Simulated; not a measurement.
Crystal: ZrPbO3.

```
Pb Zr O
1.0
     4.20893    0.00000    0.00000
     0.00000    4.20893    0.00000
     0.00000    0.00000    4.20893
Pb Zr O
1 1 3
Cartesian
  2.1045 2.1045 2.1045
  0.0000 0.0000 0.0000
  0.0000 2.1045 0.0000
  0.0000 0.0000 2.1045
  2.1045 0.0000 0.0000
```

The cell is a database's computed one.

- Program: an electronic-structure code
- Task: relaxation of cell and atoms
- Functional: r2SCAN
- Dispersion: rVV10
- Potentials or basis: built-in PAW
- Cutoff: 500 eV (not typed: the program's choice for these potentials)
- k mesh: 6 × 6 × 6
- Occupations: fermi-dirac, width 0.05 eV
- Spin: no spin polarisation

At the start: volume 14.91 Å³/atom.

Where does the relaxation end?

It ends after 5 steps and the volume is 14.28 Å³/atom (-4.3 %); space group Pm-3m (No. 221, to 0.05 Å).

Step by step:
```tsv
step	energy change (eV)	largest force (eV/Å)	volume (Å³)
1	0.0000	0.0000	74.56
2	-0.0517	0.0000	69.73
3	-0.0725	0.0000	71.51
4	-0.0727	0.0000	71.39
5	-0.0713	0.0000	71.39
```

Final structure:
```
Pb Zr O
1.0
     4.14835    0.00000    0.00000
     0.00000    4.14835    0.00000
     0.00000    0.00000    4.14835
Pb Zr O
1 1 3
Cartesian
  2.0742 2.0742 2.0742
  0.0000 0.0000 0.0000
  0.0000 2.0742 0.0000
  0.0000 0.0000 2.0742
  2.0742 0.0000 0.0000
```

Caveat: the plane-wave basis is chosen anew once the cell has moved, so the energies of steps on either side of that aren't comparable; the PAW data sets come from PBE, with cores solved anew for the run's functional, which leaves a small shift of forces and pressure.

The run behind this (5 atoms in its input) needed 25 s of wall time on 2 threads of Arm Neoverse V1, with a peak memory of 0.61 GiB. The command was `dft run input.yaml --threads 2 --pin off --max-ram 5632MiB --backend cpu --events-out ev --progress --plain --runs-dir out`. The host was shared with other jobs. The program was a development build.
